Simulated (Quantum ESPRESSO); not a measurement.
# BiBrO (P4/nmm) in Quantum ESPRESSO: settings compared

Aim: see how the results for BiBrO move with the level of theory and the settings. Levels: LDA, PBEsol. Tasks: single point, equation of state, band structure.

All numbers are computed with Quantum ESPRESSO 7.5; they aren't measurements. Logs are shortened: lines on timing, memory, paths and dates and some standing lists are left out, and cuts for length are marked.

## Step 1: The structure

It takes space group P4/nmm (No. 129, tetragonal). The conventional cell has a = 3.916 Å, b = 3.916 Å, c = 8.077 Å, α = 90.00°, β = 90.00°, γ = 90.00°. Around Bi (site symmetry 4mm) lie 4 O at 2.32 Å. Around Br (site symmetry 4mm) lie 4 Bi at 3.18 Å and 4 O at 3.42 Å. O (site symmetry -4m2) has 4 Bi at 2.32 Å as nearest neighbours.

## Step 2: Single point, LDA, 19.40 Å³/atom

The input, pw.in:

```
&CONTROL
  calculation = 'scf'
  prefix = 'pwscf'
  outdir = './tmp'
  pseudo_dir = './pseudo'
  tstress = .true.
  disk_io = 'nowf'
/
&SYSTEM
  ibrav = 0
  nat = 6
  ntyp = 3
  ecutwfc = 84
  nbnd = 38
  occupations = 'smearing'
  smearing = 'fd'
  degauss = 0.00367493
/
&ELECTRONS
  conv_thr = 1.2d-09
  electron_maxstep = 120
  mixing_beta = 0.5
/
ATOMIC_SPECIES
Bi   208.9804 Bi.upf
Br    79.9040 Br.upf
O     15.9990 O.upf
CELL_PARAMETERS angstrom
   3.8360592017    0.0000000000    0.0000000000
   0.0000000000    3.8360592017    0.0000000000
   0.0000000000    0.0000000000    7.9121170001
ATOMIC_POSITIONS crystal
Bi     0.5000000000    0.0000000000    0.8460000000
Bi     0.0000000000    0.5000000000    0.1540000000
Br     0.5000000000    0.0000000000    0.3470000000
Br     0.0000000000    0.5000000000    0.6530000000
O      0.5000000000    0.5000000000    0.0000000000
O      0.0000000000    0.0000000000    0.0000000000
K_POINTS automatic
7 7 4 0 0 0
```

Potentials or basis: PseudoDojo 0.4.1 SR LDA standard.

Launch:

```console
OMP_NUM_THREADS=1 mpirun -n 2 pw.x -nk 2 -in pw.in > pw.out
```

pw.out:

```text
This program is part of the open-source Quantum ESPRESSO suite
     for quantum simulation of materials; please cite
[... 13 lines left out ...]
     --------------------
     sticks:   dense  smooth     PW     G-vecs:    dense   smooth      PW
     Sum        1405    1405    401                81667    81667   12263

     Using Slab Decomposition

     bravais-lattice index     =            0
     lattice parameter (alat)  =       7.2491  a.u.
     unit-cell volume          =     785.7057 (a.u.)^3
     number of atoms/cell      =            6
     number of atomic types    =            3
     number of electrons       =        56.00
     number of Kohn-Sham states=           38
     kinetic-energy cutoff     =      84.0000  Ry
     charge density cutoff     =     336.0000  Ry
     scf convergence threshold =      1.2E-09
     mixing beta               =       0.5000
     number of iterations used =            8  plain     mixing
     Exchange-correlation= SLA  PW   NOGX NOGC
                           (   1   4   0   0   0   0   0)

     celldm(1)=   7.249101  celldm(2)=   0.000000  celldm(3)=   0.000000
     celldm(4)=   0.000000  celldm(5)=   0.000000  celldm(6)=   0.000000

     crystal axes: (cart. coord. in units of alat)
               a(1) = (   1.000000   0.000000   0.000000 )
               a(2) = (   0.000000   1.000000   0.000000 )
               a(3) = (   0.000000   0.000000   2.062564 )

     reciprocal axes: (cart. coord. in units 2 pi/alat)
               b(1) = (  1.000000  0.000000  0.000000 )
               b(2) = (  0.000000  1.000000  0.000000 )
               b(3) = (  0.000000  0.000000  0.484833 )

     PseudoPot. # 1 for Bi read from file:
     Bi.upf
     Pseudo is Norm-conserving + core correction, Zval = 15.0
     Generated using ONCVPSP code by D. R. Hamann
     Using radial grid of 1454 points,  6 beta functions with:
                l(1) =   0
                l(2) =   0
                l(3) =   1
                l(4) =   1
                l(5) =   2
                l(6) =   2

     PseudoPot. # 2 for Br read from file:
     Br.upf
     Pseudo is Norm-conserving + core correction, Zval =  7.0
     Generated using ONCVPSP code by D. R. Hamann
     Using radial grid of 1084 points,  6 beta functions with:
                l(1) =   0
                l(2) =   0
                l(3) =   1
                l(4) =   1
                l(5) =   2
                l(6) =   2

     PseudoPot. # 3 for O  read from file:
     O.upf
     Pseudo is Norm-conserving + core correction, Zval =  6.0
     Generated using ONCVPSP code by D. R. Hamann
     Using radial grid of  926 points,  5 beta functions with:
                l(1) =   0
                l(2) =   0
                l(3) =   1
                l(4) =   1
                l(5) =   2

     atomic species   valence    mass     pseudopotential
     Bi               15.00   208.98040     Bi( 1.00)
     Br                7.00    79.90400     Br( 1.00)
     O                 6.00    15.99900     O ( 1.00)

     16 Sym. Ops., with inversion, found ( 8 have fractional translation)

   Cartesian axes

     site n.     atom                  positions (alat units)
         1        Bi     tau(   1) = (   0.5000000   0.0000000   1.7449290  )
         2        Bi     tau(   2) = (   0.0000000   0.5000000   0.3176348  )
         3        Br     tau(   3) = (   0.5000000   0.0000000   0.7157097  )
         4        Br     tau(   4) = (   0.0000000   0.5000000   1.3468542  )
         5        O      tau(   5) = (   0.5000000   0.5000000   0.0000000  )
         6        O      tau(   6) = (   0.0000000   0.0000000   0.0000000  )

     number of k points=    30  Fermi-Dirac smearing, width (Ry)=  0.0037
                       cart. coord. in units 2pi/alat
        k(    1) = (   0.0000000   0.0000000   0.0000000), wk =   0.0102041
        k(    2) = (   0.0000000   0.0000000   0.1212084), wk =   0.0204082
        k(    3) = (   0.0000000   0.0000000  -0.2424167), wk =   0.0102041
        k(    4) = (   0.0000000   0.1428571   0.0000000), wk =   0.0408163
        k(    5) = (   0.0000000   0.1428571   0.1212084), wk =   0.0816327
        k(    6) = (   0.0000000   0.1428571  -0.2424167), wk =   0.0408163
[... 22 lines left out ...]
        k(   29) = (   0.4285714   0.4285714   0.1212084), wk =   0.0816327
        k(   30) = (   0.4285714   0.4285714  -0.2424167), wk =   0.0408163

     Dense  grid:    81667 G-vectors     FFT dimensions: (  48,  48,  90)

     Initial potential from superposition of free atoms

     starting charge      55.9986, renormalised to      56.0000
     Starting wfcs are   34 randomized atomic wfcs +    4 random wfcs

     Self-consistent Calculation

     iteration #  1     ecut=    84.00 Ry     beta= 0.50
     Davidson diagonalization with overlap
     ethr =  1.00E-02,  avg # of iterations =  7.3

     total energy              =    -456.57569766 Ry
     estimated scf accuracy    <       1.15936262 Ry

     iteration #  2     ecut=    84.00 Ry     beta= 0.50
     Davidson diagonalization with overlap
     ethr =  2.07E-03,  avg # of iterations =  2.2

     total energy              =    -456.70782419 Ry
     estimated scf accuracy    <       1.53673649 Ry

     iteration #  3     ecut=    84.00 Ry     beta= 0.50
     Davidson diagonalization with overlap
     ethr =  2.07E-03,  avg # of iterations =  2.2

     total energy              =    -457.00476051 Ry
     estimated scf accuracy    <       0.21307114 Ry

     iteration #  4     ecut=    84.00 Ry     beta= 0.50
     Davidson diagonalization with overlap
     ethr =  3.80E-04,  avg # of iterations =  2.9

     total energy              =    -457.02962574 Ry
     estimated scf accuracy    <       0.00773973 Ry

     iteration #  5     ecut=    84.00 Ry     beta= 0.50
     Davidson diagonalization with overlap
     ethr =  1.38E-05,  avg # of iterations =  4.6

     total energy              =    -457.03099882 Ry
     estimated scf accuracy    <       0.00246766 Ry

     iteration #  6     ecut=    84.00 Ry     beta= 0.50
     Davidson diagonalization with overlap
     ethr =  4.41E-06,  avg # of iterations =  1.8

     total energy              =    -457.03133729 Ry
     estimated scf accuracy    <       0.00001511 Ry

     iteration #  7     ecut=    84.00 Ry     beta= 0.50
     Davidson diagonalization with overlap
     ethr =  2.70E-08,  avg # of iterations =  3.1

     total energy              =    -457.03134280 Ry
     estimated scf accuracy    <       0.00000189 Ry

     iteration #  8     ecut=    84.00 Ry     beta= 0.50
     Davidson diagonalization with overlap
     ethr =  3.38E-09,  avg # of iterations =  2.0

     total energy              =    -457.03134271 Ry
     estimated scf accuracy    <       0.00000180 Ry

     iteration #  9     ecut=    84.00 Ry     beta= 0.50
     Davidson diagonalization with overlap
     ethr =  3.21E-09,  avg # of iterations =  1.6

     total energy              =    -457.03134302 Ry
     estimated scf accuracy    <       0.00000004 Ry

     iteration # 10     ecut=    84.00 Ry     beta= 0.50
     Davidson diagonalization with overlap
     ethr =  7.13E-11,  avg # of iterations =  2.0

     total energy              =    -457.03134302 Ry
     estimated scf accuracy    <          8.7E-09 Ry

     iteration # 11     ecut=    84.00 Ry     beta= 0.50
     Davidson diagonalization with overlap
     ethr =  1.55E-11,  avg # of iterations =  1.7

     End of self-consistent calculation

          k = 0.0000 0.0000 0.0000 ( 10207 PWs)   bands (ev):

   -13.7800 -13.5164 -13.5164 -13.4952 -13.4908 -13.4440 -13.4182 -13.4182
   -13.4182 -13.3800 -10.7105  -7.6210  -5.6379  -5.4215  -1.4745   1.2409
     3.0950   3.0950   6.1138   6.2730   6.2730   6.3945   7.0735   7.1432
     7.1432   7.4313   7.4313   7.5598  10.7755  11.6296  13.4162  13.4162
    14.9733  15.2091  15.2091  16.3484  16.5344  17.6385

          k = 0.0000 0.0000 0.1212 ( 10228 PWs)   bands (ev):

   -13.7800 -13.5163 -13.5163 -13.4952 -13.4908 -13.4440 -13.4182 -13.4182
   -13.4182 -13.3800 -10.7095  -7.6210  -5.7801  -5.2599  -1.4924   1.2134
     3.1006   3.1006   6.1134   6.2441   6.2441   6.2523   6.9866   6.9866
     7.1795   7.6463   7.6463   7.8780  10.6003  11.2381  13.3020  13.3020
    15.1046  15.2662  15.2662  16.2852  16.8554  18.3250

          k = 0.0000 0.0000-0.2424 ( 10244 PWs)   bands (ev):

   -13.7800 -13.5163 -13.5163 -13.4952 -13.4908 -13.4440 -13.4182 -13.4182
   -13.4182 -13.3800 -10.7085  -7.6210  -5.8629  -5.1574  -1.5107   1.1865
     3.1063   3.1063   6.1131   6.1461   6.2133   6.2133   6.9049   6.9049
     7.2931   7.7893   7.7893   8.1997  10.4814  10.7723  13.1934  13.1934
    15.3085  15.3164  15.3164  15.9745  17.9858  18.3748

          k = 0.0000 0.1429 0.0000 ( 10237 PWs)   bands (ev):

   -13.7730 -13.5138 -13.5131 -13.4933 -13.4809 -13.4580 -13.4394 -13.4374
   -13.4033 -13.3830 -10.5388  -7.7320  -5.5586  -5.3454  -1.5998   0.9186
     3.1435   3.2391   5.4524   6.1064   6.1745   6.2483   6.3062   7.2169
     7.4955   7.5531   7.8343   7.8361  11.4712  11.9737  12.9819  13.3024
    14.3730  15.0159  15.8789  16.5404  16.9949  18.3004

          k = 0.0000 0.1429 0.1212 ( 10228 PWs)   bands (ev):

   -13.7730 -13.5137 -13.5131 -13.4933 -13.4809 -13.4580 -13.4394 -13.4375
   -13.4033 -13.3830 -10.5378  -7.7320  -5.6859  -5.2042  -1.5980   0.8730
     3.1191   3.2442   5.5249   6.0922   6.1205   6.1846   6.5629   7.0596
     7.3998   7.6886   7.6987   8.0723  11.3207  11.6657  13.1869  13.2566
    14.3537  14.9895  15.8364  16.9227  17.0203  18.7924

          k = 0.0000 0.1429-0.2424 ( 10222 PWs)   bands (ev):

   -13.7730 -13.5137 -13.5131 -13.4933 -13.4808 -13.4580 -13.4394 -13.4375
   -13.4033 -13.3830 -10.5367  -7.7320  -5.7622  -5.1138  -1.5962   0.8278
     3.0954   3.2493   5.6059   6.0772   6.0980   6.1395   6.9464   6.9702
     7.0084   7.8152   7.8659   8.0538  11.1605  11.4677  13.2099  13.2922
    14.3226  14.9643  15.8101  16.9066  17.9629  18.4951
[... 163 lines left out ...]
   -13.7582 -13.7263 -13.4744 -13.4610 -13.4448 -13.4364 -13.4169 -13.4117
   -13.4072 -13.4053  -9.0346  -8.5451  -5.0146  -4.9083  -1.9826  -1.5034
     2.9560   3.3787   4.5848   5.0147   5.9130   6.1989   6.3184   6.6080
     6.9618   6.9974   7.5737   7.7817  11.6838  12.5843  13.7055  14.0936
    14.3448  14.6364  17.5823  18.4123  18.6317  18.7546

          k = 0.4286 0.4286 0.0000 ( 10173 PWs)   bands (ev):

   -13.7746 -13.7642 -13.4705 -13.4662 -13.4164 -13.4156 -13.4094 -13.4092
   -13.4081 -13.4025  -8.7289  -8.5428  -4.8893  -4.8650  -2.1656  -1.9658
     3.0713   3.4111   4.3098   4.9926   5.1049   5.6157   6.9070   7.0486
     7.0740   7.0887   7.2559   7.4966  11.8873  11.9286  13.3997  13.6107
    14.8786  14.9970  17.1224  17.3503  19.1668  19.1695

          k = 0.4286 0.4286 0.1212 ( 10173 PWs)   bands (ev):

   -13.7746 -13.7641 -13.4704 -13.4660 -13.4164 -13.4156 -13.4096 -13.4093
   -13.4081 -13.4025  -8.7287  -8.5427  -4.8921  -4.8608  -2.1702  -1.9747
     3.0645   3.3431   4.4452   5.1714   5.2640   5.8002   6.5395   6.6725
     6.9993   7.0884   7.3183   7.3679  11.9861  12.2748  13.5554  13.8072
    14.5563  14.7341  17.4804  17.7668  19.1917  19.2442

          k = 0.4286 0.4286-0.2424 ( 10162 PWs)   bands (ev):

   -13.7745 -13.7641 -13.4702 -13.4658 -13.4164 -13.4157 -13.4098 -13.4095
   -13.4081 -13.4025  -8.7285  -8.5427  -4.8943  -4.8573  -2.1747  -1.9834
     3.0565   3.2845   4.6207   5.2695   5.7154   6.0023   6.1536   6.1947
     6.9871   7.0883   7.1996   7.2082  12.1348  12.7273  13.6739  14.1240
    14.1334  14.3218  18.0837  18.4622  19.1893  19.3157

     the Fermi energy is     9.4937 ev

!    total energy              =    -457.03134302 Ry
     estimated scf accuracy    <          3.3E-10 Ry
     smearing contrib. (-TS)   =      -0.00000000 Ry
     internal energy E=F+TS    =    -457.03134302 Ry

     The total energy is F=E-TS. E is the sum of the following terms:
     one-electron contribution =    -210.25570801 Ry
     hartree contribution      =     140.18525194 Ry
     xc contribution           =    -123.12207205 Ry
     ewald contribution        =    -263.83881490 Ry

     convergence has been achieved in  11 iterations

     Computing stress (Cartesian axis) and pressure

          total   stress  (Ry/bohr**3)                   (kbar)     P=       39.02
   0.00028564   0.00000000   0.00000000           42.02        0.00        0.00
   0.00000000   0.00028564   0.00000000            0.00       42.02        0.00
   0.00000000   0.00000000   0.00022439            0.00        0.00       33.01

=------------------------------------------------------------------------------=
   JOB DONE.
=------------------------------------------------------------------------------=
```

It took 77 s on 2 MPI ranks of Intel Xeon Platinum 8488C (Sapphire Rapids), shared host; peak memory 0.48 GiB.

Results:

| Property | Result |
| --- | --- |
| Free energy | -6218.2282 eV |
| Pressure | 3.9 GPa |
| Band gap on the k mesh | 2.06 eV, indirect (least direct gap 2.28 eV) |

Caveat: spin-orbit coupling is left out, which as a rule narrows the gap of such compounds by several tenths of an eV; an odd mesh through Γ misses points on the zone boundary, where band edges often lie.

## Step 3: Single point, LDA, 19.82 Å³/atom

Edit pw.in of step 2 so:

```diff
@@ -28,5 +28,5 @@
 CELL_PARAMETERS angstrom
-   3.8360592017    0.0000000000    0.0000000000
-   0.0000000000    3.8360592017    0.0000000000
-   0.0000000000    0.0000000000    7.9121170001
+   3.8630745932    0.0000000000    0.0000000000
+   0.0000000000    3.8630745932    0.0000000000
+   0.0000000000    0.0000000000    7.9678379697
 ATOMIC_POSITIONS crystal
```

Potentials or basis: PseudoDojo 0.4.1 SR LDA standard.

Launch:

```console
OMP_NUM_THREADS=1 mpirun -n 2 pw.x -nk 2 -in pw.in > pw.out
```

It took 78 s on 2 MPI ranks of Intel Xeon Platinum 8488C (Sapphire Rapids), shared host; peak memory 0.48 GiB.

It converged, with:

| Quantity | Value |
| --- | --- |
| Free energy | -6218.2706 eV |
| Pressure | 1.6 GPa |
| Band gap on the k mesh | 2.06 eV, indirect (least direct gap 2.26 eV) |

Caveat: spin-orbit coupling is left out, which as a rule narrows the gap of such compounds by several tenths of an eV; an odd mesh through Γ misses points on the zone boundary, where band edges often lie.

## Step 4: Single point, LDA, 20.23 Å³/atom

Edit pw.in of step 3 so:

```diff
@@ -28,5 +28,5 @@
 CELL_PARAMETERS angstrom
-   3.8630745932    0.0000000000    0.0000000000
-   0.0000000000    3.8630745932    0.0000000000
-   0.0000000000    0.0000000000    7.9678379697
+   3.8897173289    0.0000000000    0.0000000000
+   0.0000000000    3.8897173289    0.0000000000
+   0.0000000000    0.0000000000    8.0227903129
 ATOMIC_POSITIONS crystal
```

Launch:

```console
OMP_NUM_THREADS=1 mpirun -n 2 pw.x -nk 2 -in pw.in > pw.out
```

It took 77 s on 2 MPI ranks of Intel Xeon Platinum 8488C (Sapphire Rapids), shared host; peak memory 0.48 GiB.

Results (log left out):

```yaml
Free_energy: -6218.2794 eV
Pressure: -0.5 GPa
Band_gap_on_the_k_mesh: 2.06 eV, indirect (least direct gap 2.24 eV)
```

Caveat: spin-orbit coupling is left out, which as a rule narrows the gap of such compounds by several tenths of an eV; an odd mesh through Γ misses points on the zone boundary, where band edges often lie.

## Step 5: Single point, LDA, 20.64 Å³/atom

Edit pw.in of step 4 so:

```diff
@@ -28,5 +28,5 @@
 CELL_PARAMETERS angstrom
-   3.8897173289    0.0000000000    0.0000000000
-   0.0000000000    3.8897173289    0.0000000000
-   0.0000000000    0.0000000000    8.0227903129
+   3.9160000000    0.0000000000    0.0000000000
+   0.0000000000    3.9160000000    0.0000000000
+   0.0000000000    0.0000000000    8.0770000000
 ATOMIC_POSITIONS crystal
```

Launch:

```console
OMP_NUM_THREADS=1 mpirun -n 2 pw.x -nk 2 -in pw.in > pw.out
```

It took 79 s on 2 MPI ranks of Intel Xeon Platinum 8488C (Sapphire Rapids), shared host; peak memory 0.5 GiB.

The run converged. Its results:

* Free energy: -6218.2582 eV
* Pressure: -2.3 GPa
* Band gap on the k mesh: 2.05 eV, indirect (least direct gap 2.22 eV)

Caveat: spin-orbit coupling is left out, which as a rule narrows the gap of such compounds by several tenths of an eV; an odd mesh through Γ misses points on the zone boundary, where band edges often lie.

## Step 6: Single point, LDA, 21.06 Å³/atom

Edit pw.in of step 5 so:

```diff
@@ -28,5 +28,5 @@
 CELL_PARAMETERS angstrom
-   3.9160000000    0.0000000000    0.0000000000
-   0.0000000000    3.9160000000    0.0000000000
-   0.0000000000    0.0000000000    8.0770000000
+   3.9419345306    0.0000000000    0.0000000000
+   0.0000000000    3.9419345306    0.0000000000
+   0.0000000000    0.0000000000    8.1304916251
 ATOMIC_POSITIONS crystal
```

Potentials or basis: PseudoDojo 0.4.1 SR LDA standard.

Launch:

```console
OMP_NUM_THREADS=1 mpirun -n 2 pw.x -nk 2 -in pw.in > pw.out
```

It took 77 s on 2 MPI ranks of Intel Xeon Platinum 8488C (Sapphire Rapids), shared host; peak memory 0.5 GiB.

Results (log left out):

```yaml
Free_energy: -6218.2102 eV
Pressure: -3.9 GPa
Band_gap_on_the_k_mesh: 2.04 eV, indirect (least direct gap 2.19 eV)
```

Caveat: spin-orbit coupling is left out, which as a rule narrows the gap of such compounds by several tenths of an eV; an odd mesh through Γ misses points on the zone boundary, where band edges often lie.

## Step 7: Single point, LDA, 21.47 Å³/atom

Edit pw.in of step 6 so:

```diff
@@ -28,5 +28,5 @@
 CELL_PARAMETERS angstrom
-   3.9419345306    0.0000000000    0.0000000000
-   0.0000000000    3.9419345306    0.0000000000
-   0.0000000000    0.0000000000    8.1304916251
+   3.9675322254    0.0000000000    0.0000000000
+   0.0000000000    3.9675322254    0.0000000000
+   0.0000000000    0.0000000000    8.1832885047
 ATOMIC_POSITIONS crystal
```

Launch:

```console
OMP_NUM_THREADS=1 mpirun -n 2 pw.x -nk 2 -in pw.in > pw.out
```

It took 88 s on 2 MPI ranks of Intel Xeon Platinum 8488C (Sapphire Rapids), shared host; peak memory 0.52 GiB.

The run converged. Its results:

| Property | Result |
| --- | --- |
| Free energy | -6218.1382 eV |
| Pressure | -5.4 GPa |
| Band gap on the k mesh | 2.02 eV, indirect (least direct gap 2.16 eV) |

Caveat: spin-orbit coupling is left out, which as a rule narrows the gap of such compounds by several tenths of an eV; an odd mesh through Γ misses points on the zone boundary, where band edges often lie.

## Step 8: Single point, LDA, 21.88 Å³/atom

Edit pw.in of step 7 so:

```diff
@@ -28,5 +28,5 @@
 CELL_PARAMETERS angstrom
-   3.9675322254    0.0000000000    0.0000000000
-   0.0000000000    3.9675322254    0.0000000000
-   0.0000000000    0.0000000000    8.1832885047
+   3.9928038126    0.0000000000    0.0000000000
+   0.0000000000    3.9928038126    0.0000000000
+   0.0000000000    0.0000000000    8.2354127667
 ATOMIC_POSITIONS crystal
```

Launch:

```console
OMP_NUM_THREADS=1 mpirun -n 2 pw.x -nk 2 -in pw.in > pw.out
```

Run time: 88 s. Hardware: 2 MPI ranks of Intel Xeon Platinum 8488C (Sapphire Rapids), shared host; peak memory 0.52 GiB.

Results (log left out):

- Free energy: -6218.0449 eV
- Pressure: -6.7 GPa
- Band gap on the k mesh: 2.01 eV, indirect (least direct gap 2.13 eV)

Caveat: spin-orbit coupling is left out, which as a rule narrows the gap of such compounds by several tenths of an eV; an odd mesh through Γ misses points on the zone boundary, where band edges often lie.

## Step 9: Equation of state, LDA

Potentials or basis: PseudoDojo 0.4.1 SR LDA standard.

No new run: the results of the series are fitted here.

What came out:

* Equilibrium volume: 20.14 Å³/atom
* Bulk modulus at fixed shape and positions: 97 GPa
* Pressure derivative of the bulk modulus: 4.5

Energy against volume, from the lowest point:
| volume (Å³/atom) | energy (meV/atom) |
| --- | --- |
| 19.405 | 8.54 |
| 19.818 | 1.47 |
| 20.231 | 0.00 |
| 20.644 | 3.54 |
| 21.056 | 11.54 |
| 21.469 | 23.53 |
| 21.882 | 39.08 |

Caveat: the cell was scaled at fixed shape and fractional positions, which overstates the stiffness of a crystal with free parameters, most of all of layers and chains; spin-orbit coupling is left out, which moves the levels of the heavy elements.

(Part 1 of 2 ends here.)
